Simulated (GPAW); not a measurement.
Write an ASE script for GPAW 26.7.0 that does the following.

| Item | Value |
| --- | --- |
| Task | equation of state |
| Functional | r2SCAN |
| Potentials or basis | GPAW PAW data sets (gpaw-data 1.2.1) |
| Cutoff | 800 eV |
| Basis | pw |
| k mesh | 5 × 5 × 3 |
| Occupations | fermi-dirac, width 0.05 eV |
| Spin | no spin polarisation |
| Maxiter | 150 |
| Eos scales | [0.94, 0.96, 0.98, 1.0, 1.02, 1.04, 1.06] |

Crystal: MgS.

```
S Mg
1.0
     4.03462    0.00000    0.00000
    -2.01731    3.49409    0.00000
     0.00000    0.00000    6.43229
S Mg
2 2
Direct
  0.66667 0.33333 0.87924
  0.33333 0.66667 0.37924
  0.33333 0.66667 0.99575
  0.66667 0.33333 0.49575
```

The cell comes from a database or a generator and needn't be the stable form of this composition.

One way to write it, as run:

run.py

```python
from ase import Atoms
from ase.eos import EquationOfState
from ase.io import Trajectory
from ase.units import GPa
from gpaw import GPAW, PW

atoms = Atoms(['S', 'S', 'Mg', 'Mg'],
              cell=[[4.0346224068, 0.0, 0.0],
                    [-2.0173112034, 3.494085499, 0.0],
                    [0.0, 0.0, 6.43229418]],
              scaled_positions=[[0.6666666667, 0.3333333333, 0.87924415],
                                [0.3333333333, 0.6666666667, 0.37924415],
                                [0.3333333333, 0.6666666667, 0.99575485],
                                [0.6666666667, 0.3333333333, 0.49575485]],
              pbc=True)

traj = Trajectory('eos.traj', 'w')
volumes, energies = [], []
for x in [0.94, 0.96, 0.98, 1.0, 1.02, 1.04, 1.06]:
    a = atoms.copy()
    a.set_cell(atoms.cell * x**(1 / 3), scale_atoms=True)
    calc = GPAW(mode=PW(800),
                xc='MGGA_X_R2SCAN+MGGA_C_R2SCAN',
                kpts={'size': (5, 5, 3), 'gamma': True},
                occupations={'name': 'fermi-dirac', 'width': 0.05},
                nbands=28,
                convergence={'density': 1e-05, 'energy': 1e-05},
                maxiter=150,
                txt=f'eos-{x:.2f}.txt')
    a.calc = calc
    energies.append(a.get_potential_energy(force_consistent=True))
    volumes.append(a.get_volume())
    p = -a.get_stress()[:3].mean() / GPa
    calc.write(f'eos-{x:.2f}.gpw')
    traj.write(a)
    print(f'{x:.2f} {volumes[-1]:10.4f} A^3 {energies[-1]:14.6f} eV {p:9.3f} GPa', flush=True)

v0, e0, B = EquationOfState(volumes, energies, eos='birchmurnaghan').fit()
print(f'V0 = {v0:.4f} A^3, E0 = {e0:.6f} eV, B0 = {B / GPa:.2f} GPa')
```

Potentials or basis: GPAW PAW data sets (gpaw-data 1.2.1), pw.

Command:

```console
$ OMP_NUM_THREADS=1 python run.py
```

It gave:

| Item | Value |
| --- | --- |
| Equilibrium volume | 22.73 Å³/atom (rough: see the caveat) |
| Bulk modulus at fixed shape and positions | 60 GPa (rough) |

Caveat: the cell was scaled at fixed shape and fractional positions, which overstates the stiffness of a crystal with free parameters, most of all of layers and chains; the PAW data sets were made with another functional, which shifts forces and pressure a little.

Wall time 13 min on 1 thread of Arm Neoverse V1, on a shared host, peak memory 0.75 GiB.
